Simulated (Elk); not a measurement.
AgCl (Chlorargyrite):

```
Ag Cl
1.0
     0.00000    2.73500    2.73500
     2.73500    0.00000    2.73500
     2.73500    2.73500    0.00000
Ag Cl
1 1
Direct
  0.00000 0.00000 0.00000
  0.50000 0.50000 0.50000
```

Base run:

```yaml
Program: Elk 11.2.3 (patched build)
Functional: LDA
Potentials_or_basis: APW+lo
rgkmax: 8
k_mesh: 8 × 8 × 8
Occupations: fermi-dirac, width 0.05 eV
Spin: no spin polarisation
```

Its results: band gap on the k mesh 0.62 eV, indirect (least direct gap 3.09 eV).

**Question.** The run is repeated on the same cell with these changes: functional from LDA to PBEsol. What comes out?

**Answer.** Band gap on the k mesh 0.73 eV, indirect (least direct gap 3.18 eV).

Timing: two timed runs behind this (inputs of 2 atoms) took 13 s of wall time each, on 2 threads of Arm Neoverse V1. The hosts were shared, so the times are rough.
